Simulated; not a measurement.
# InGaP2 (R3m): equation of state

How stiff is InGaP2 in PBEsol, and what volume does it want? The cell is scaled to several volumes.

Everything below comes from runs of the program. Logs are shortened: lines on timing, memory, paths and dates and some standing lists are left out, and cuts for length are marked.

**1. The crystal as given**

It takes space group R3m (No. 160, trigonal). The conventional cell has a = 4.055 Å, b = 4.055 Å, c = 19.903 Å, α = 90.00°, β = 90.00°, γ = 120.00°. In (site symmetry 3m) is surrounded by 4 P at 2.52 to 2.58 Å. Around Ga (site symmetry 3m) lie 4 P at 2.38 to 2.45 Å. P (site symmetry 3m) has 3 Ga at 2.45 Å and 1 In at 2.58 Å as nearest neighbours. P (site symmetry 3m) is surrounded by 1 Ga at 2.38 Å and 3 In at 2.52 Å.

The cell comes from a database or a generator and needn't be the stable form of this composition.

**2. Single point, PBEsol, 22.20 Å³/atom (volume scaled by 0.94)**

input.yaml reads:

```yaml
crystal:
  lattice:
    - [1.9859852183, 1.1466091004, 6.4989100205]
    - [-1.9859852183, 1.1466091004, 6.4989100205]
    - [0.0, -2.2932182008, 6.4989100205]
  atoms:
    - { symbol: In, position: [0.499753, 0.499753, 0.499753] }
    - { symbol: Ga, position: [0.999781, 0.999781, 0.999781] }
    - { symbol: P, position: [0.370042, 0.370042, 0.370042] }
    - { symbol: P, position: [0.880425, 0.880425, 0.880425] }
hamiltonian:
  xc: pbesol
  pseudopotentials: { kind: paw }
kpoints:
  mp_grid: { grid: [8, 8, 8] }
scf:
  occupations: { method: fermi_dirac, width: 0.05 }
output:
  forces: true
  stress: true
  eigenvalues: true
```

Potentials or basis: built-in PAW.

Started as:

```sh
$ dft run input.yaml --threads 2 --pin off --max-ram 5632MiB --backend cpu --events-out ev --progress --plain --runs-dir out
```

Log:

```text
Warning: RAYON_NUM_THREADS=2 ignored (pool sized by the plan → 2); use --threads N
basis.fft_grid_basis auto: the FFT boxes are laid along the combinations [[1, 0, -1], [0, 1, -1], [0, 0, 1]] of the cell's own vectors, 3.972, 3.972 and 6.892 Å long. The dense box has 27×27×48 points. Along the cell's own vectors, as sized, it would have 48×48×48, 3.16 times as many. Of the 6 symmetry operations that the crystal satisfies within crystal.symmetry.tolerance (time reversal apart; of a slab, those that keep its plane) the dense box along the cell's own vectors carries 6, and the one as laid loses 4 of those. basis.fft_grid_basis: typed keeps the cell's own vectors: state it where this run's energies or levels are differenced outside the engine with another run's, or held beside a run that keeps those vectors.
Engine: dft, aarch64-unknown-linux-gnu
Pseudopotentials: kind: paw
Pseudopotential: In, paw, valence charge 13, recommended cutoff 420 eV (normal), In.paw
Pseudopotential: Ga, paw, valence charge 13, recommended cutoff 420 eV (normal), Ga.paw
Pseudopotential: P, paw, valence charge 5, recommended cutoff 420 eV (normal), P.paw
Functional definition: PBEsol
  exchange = pbesol_x
  correlation = pbesol_c
Crystal: 4 atoms, lattice volume = 88.794 Å³
Basis set: ecut = 420 eV, 1755 PW (Γ), FFT grids on a1−a3, a2−a3, a3, exchange–correlation on 54×54×96 points (8 copies of the dense FFT grid, shifted against one another)
Bands: 22, of which v1, the nominal top of the filled ones, is band 18 counted from 1 (17 counted from 0)
Symmetry: 6 space group operations
Space group: R3m (ITA 160), of the structure as read, at distance tolerance 4.5e-5 Å
k-points: 65 of 512 (time reversal used)
Non-local potential: In, projectors of the file, l = 0: 2, l = 1: 2, l = 2: 2, l = 3: 2
Non-local potential: Ga, projectors of the file, l = 0: 2, l = 1: 2, l = 2: 3, l = 3: 1
Non-local potential: P, projectors of the file, l = 0: 2, l = 1: 2, l = 2: 2
PAW form: soft (Blöchl's): semilocal exchange-correlation on the pseudo side does not see the compensation charge
PAW frozen core: In, regenerated for the run's functional, and the local potential with it (the file was generated under x = pbe(κ = 0.804, μ = 0.2195149727645171), c = pbe(β = 0.06672455060314922))
PAW frozen core: Ga, regenerated for the run's functional, and the local potential with it (the file was generated under x = pbe(κ = 0.804, μ = 0.2195149727645171), c = pbe(β = 0.06672455060314922))
PAW frozen core: P, regenerated for the run's functional, and the local potential with it (the file was generated under x = pbe(κ = 0.804, μ = 0.2195149727645171), c = pbe(β = 0.06672455060314922))
PAW one-centre angular grid: In, 590 points (default); XC on 64 Gauss nodes
PAW one-centre angular grid: Ga, 590 points (default); XC on 64 Gauss nodes
PAW one-centre angular grid: P, 110 points (default); XC on 64 Gauss nodes
Initial density: superposition of atomic densities (neutral atoms: chi_scale 0, normalization atom), corrected by the library's trained network
Initial wavefunctions: pseudopotential atomic-orbital guess
Functional: x = pbesol(κ = 0.804, μ = 0.12345679012345678), c = pbesol(β = 0.046)
SCF iter   1: F=—  HF=-10749.779246 eV  |F-HF|=—  |Δ(HF+E_count)|=         —  Δρ=5.08e-3  dr2=3.70e-2  ethr=1.77e-3  ⟨swp⟩=6.7  Hψ=7780  notcnv=0
preconditioner: auto → Resta (q_TF=auto, 2.347 Å⁻¹)  ε∞=4.0  [insulator: Δε(μ)=0.803 eV  Ē_g=13.573 eV  σ=0.050 eV  W_gap=1.00  n_scr=22 (ndim 8)  ℏωp=23.6 eV  f_vac=0.013  D(μ)=0.00/eV (n_scr^D=0)  ε∞_Penn≈4.0]
SCF iter   2: F=—  HF=-10749.766053 eV  |F-HF|=—  |Δ(HF+E_count)|=   1.32e-2  Δρ=2.26e-3  dr2=6.84e-3  ethr=1.03e-4  ⟨swp⟩=2.0  Hψ=2395  notcnv=0
SCF iter   3: F=—  HF=-10749.764498 eV  |F-HF|=—  |Δ(HF+E_count)|=   1.56e-3  Δρ=6.88e-4  dr2=4.48e-4  ethr=1.90e-5  ⟨swp⟩=2.0  Hψ=2596  notcnv=0
SCF iter   4: F=—  HF=-10749.764411 eV  |F-HF|=—  |Δ(HF+E_count)|=   8.61e-5  Δρ=3.18e-4  dr2=1.45e-4  ethr=1.24e-6  ⟨swp⟩=2.0  Hψ=2613  notcnv=0
SCF iter   5: F=—  HF=-10749.764440 eV  |F-HF|=—  |Δ(HF+E_count)|=   2.82e-5  Δρ=1.06e-4  dr2=1.63e-5  ethr=4.03e-7  ⟨swp⟩=2.0  Hψ=2602  notcnv=0
SCF iter   6: F=—  HF=-10749.764451 eV  |F-HF|=—  |Δ(HF+E_count)|=   1.10e-5  Δρ=3.50e-5  dr2=1.28e-6  ethr=4.53e-8  ⟨swp⟩=2.0  Hψ=2286  notcnv=0
SCF iter   7: F=-10749.764452 eV  HF=-10749.764452 eV  |F-HF|=7.97e-8  |Δ(HF+E_count)|=   1.49e-6  Δρ=8.15e-6  dr2=6.43e-8  ethr=2.78e-10  ⟨swp⟩=5.5  Hψ=7748  notcnv=0
SCF 1 converged in 7 iterations: F = -10749.764452 eV  dr2 = 6.43e-8
SCF converged after 7 iterations
Free energy (F): -10749.764452 eV
Harris-Foulkes:  -10749.764452 eV  (|F-HF|=7.97e-8)
Internal energy: -10749.764450 eV  (E = F + TS)
E sigma→0 (E₀):  -10749.764451 eV
Entropy (-TS):   -0.000002 eV (-0.001 meV/atom)
Fermi energy:    7.761931 eV
--- Per-component energies (eV) ---
  E_band       = -105.987133
  E_kinetic    = 501.056791
  E_local      = -3588.933892  (includes V_loc(G=0)·N_el)
  E_nonlocal   = 863.235805
  E_hartree    = 1564.927228
  E_xc         = -404.354898
  E_vxc        = -279.928694  (∫ρ·V_xc dr)
  E_paw        = -7143.036691  (= ΣΔE_a)
  E_vpaw       = -731.273129  (= ΣTr[D̂ρ^β])
  E_aug_tail   = -0.000078  (compensation charges beyond the density's cutoff)
  E_ewald      = -2543.849787
  E_core_change = 1.191072  (= ΣΔE_core)
  E_smearing   = -0.000002  (= −TS)
  E_closure    = -0.000000  (closes the sum)
  Σ components = -10749.764452   (vs F -10749.764452, Δ=0.00e0)
--- Forces (eV/Å), atoms counted from 1 ---
  atom   1  In    -0.00000000     0.00000000    -0.14276638
  atom   2  Ga     0.00000000    -0.00000000     0.08477415
  atom   3  P      0.00000000    -0.00000000     0.00537688
  atom   4  P      0.00000000     0.00000000     0.05263154
  max |Σ_I F_I| component: 1.62e-5 eV/Å
--- Stress (GPa, compression-positive) ---
        1.806736       0.000000       0.000000
        0.000000       1.806736       0.000000
        0.000000       0.000000       1.963197
  P = ⅓ Tr σ = 1.8589 GPa (18.589 kbar)
--- Band table (eV; the first three rows and the last of 65) ---
  k-point 0: bands = ["-7.4836", "-7.4096", "-7.4096", "-7.3388", "-7.3388", "-7.0062", "-6.9323", "-6.9323", "-6.7598", "-6.7598", "-4.9411", "-2.9280", "0.8547", "6.0526", "6.0526", "7.1447", "7.3266", "7.3266", "8.1328", "9.0480", "11.0543", "11.0543"]
  k-point 1: bands = ["-7.4818", "-7.4159", "-7.4049", "-7.3410", "-7.3381", "-7.0130", "-6.9347", "-6.9199", "-6.7674", "-6.7583", "-4.7590", "-2.8096", "0.9712", "4.9470", "5.8487", "6.0029", "6.9262", "6.9669", "9.1561", "9.8535", "10.8290", "11.5194"]
  k-point 2: bands = ["-7.4800", "-7.4289", "-7.3944", "-7.3459", "-7.3357", "-7.0495", "-6.9178", "-6.8931", "-6.7834", "-6.7513", "-4.2418", "-2.5075", "1.1780", "3.5716", "4.2425", "5.4451", "6.1710", "6.2970", "9.5516", "10.3507", "10.7764", "12.3331"]
  k-point 64: bands = ["-7.4800", "-7.4085", "-7.4085", "-7.3379", "-7.3379", "-7.0170", "-6.9340", "-6.9340", "-6.7604", "-6.7604", "-4.3297", "-4.0168", "3.3036", "3.6258", "6.2840", "6.2840", "6.9058", "6.9058", "8.5742", "9.7375", "11.5549", "11.5549"]
```

It took 5.8 s on 2 threads of Arm Neoverse V2, shared host; peak memory 0.4 GiB.

What came out:

```
Free energy            : -10749.7645 eV
Pressure               : 1.9 GPa
Largest force          : 0.143 eV/Å
Band gap on the k mesh : 0.81 eV, direct
```

Caveat: spin-orbit coupling is left out, which moves the levels of the heavy elements; the PAW data sets come from PBE, with cores solved anew for the run's functional, which leaves a small shift of forces and pressure.

**3. Single point, PBEsol, 22.67 Å³/atom (volume scaled by 0.96)**

input.yaml, as its differences from that of step 2:

```diff
@@ -2,5 +2,5 @@
   lattice:
-    - [1.9859852183, 1.1466091004, 6.4989100205]
-    - [-1.9859852183, 1.1466091004, 6.4989100205]
-    - [0.0, -2.2932182008, 6.4989100205]
+    - [1.9999714905, 1.1546840784, 6.5446785004]
+    - [-1.9999714905, 1.1546840784, 6.5446785004]
+    - [0.0, -2.3093681569, 6.5446785004]
   atoms:
```

Potentials or basis: built-in PAW.

Started as:

```sh
$ dft run input.yaml --threads 2 --pin off --max-ram 5632MiB --backend cpu --events-out ev --progress --plain --runs-dir out
```

It took 5.9 s on 2 threads of Arm Neoverse V2, shared host; peak memory 0.4 GiB.

The run converged. Its results:

```yaml
Free_energy: -10749.7764 eV
Pressure: 0.2 GPa
Largest_force: 0.105 eV/Å
Band_gap_on_the_k_mesh: 0.70 eV, direct
```

Caveat: spin-orbit coupling is left out, which moves the levels of the heavy elements; the PAW data sets come from PBE, with cores solved anew for the run's functional, which leaves a small shift of forces and pressure.

**4. Single point, PBEsol, 23.14 Å³/atom (volume scaled by 0.98)**

input.yaml, as its differences from that of step 3:

```diff
@@ -2,5 +2,5 @@
   lattice:
-    - [1.9999714905, 1.1546840784, 6.5446785004]
-    - [-1.9999714905, 1.1546840784, 6.5446785004]
-    - [0.0, -2.3093681569, 6.5446785004]
+    - [2.0137648332, 1.1626476685, 6.5898156406]
+    - [-2.0137648332, 1.1626476685, 6.5898156406]
+    - [0.0, -2.3252953371, 6.5898156406]
   atoms:
@@ -21 +21,5 @@
   eigenvalues: true
+  write_density: true
+  write_potential: true
+  elf: true
+  volumetric_format: npy
```

Started as:

```sh
$ dft run input.yaml --threads 2 --pin off --max-ram 5632MiB --backend cpu --events-out ev --progress --plain --runs-dir out
```

Wall time 8.8 s (2 threads of Arm Neoverse V2, shared host); peak memory 0.41 GiB.

The run converged. Its results:

```
Free energy            : -10749.7697 eV
Pressure               : -1.3 GPa
Largest force          : 0.070 eV/Å
Band gap on the k mesh : 0.59 eV, direct
```

Caveat: spin-orbit coupling is left out, which moves the levels of the heavy elements; the PAW data sets come from PBE, with cores solved anew for the run's functional, which leaves a small shift of forces and pressure.

**5. Single point, PBEsol, 23.62 Å³/atom**

input.yaml, as its differences from that of step 4:

```diff
@@ -2,5 +2,5 @@
   lattice:
-    - [2.0137648332, 1.1626476685, 6.5898156406]
-    - [-2.0137648332, 1.1626476685, 6.5898156406]
-    - [0.0, -2.3252953371, 6.5898156406]
+    - [2.0273717651, 1.1705036343, 6.6343427726]
+    - [-2.0273717651, 1.1705036343, 6.6343427726]
+    - [0.0, -2.3410072687, 6.6343427726]
   atoms:
```

Started as:

```sh
$ dft run input.yaml --threads 2 --pin off --max-ram 5632MiB --backend cpu --events-out ev --progress --plain --runs-dir out
```

It took 8.8 s on 2 threads of Arm Neoverse V2, shared host; peak memory 0.42 GiB.

It converged, with:

```yaml
Free_energy: -10749.7466 eV
Pressure: -2.6 GPa
Largest_force: 0.056 eV/Å
Band_gap_on_the_k_mesh: 0.48 eV, direct
```

Caveat: spin-orbit coupling is left out, which moves the levels of the heavy elements; the PAW data sets come from PBE, with cores solved anew for the run's functional, which leaves a small shift of forces and pressure.

[end of part 1 of 2]
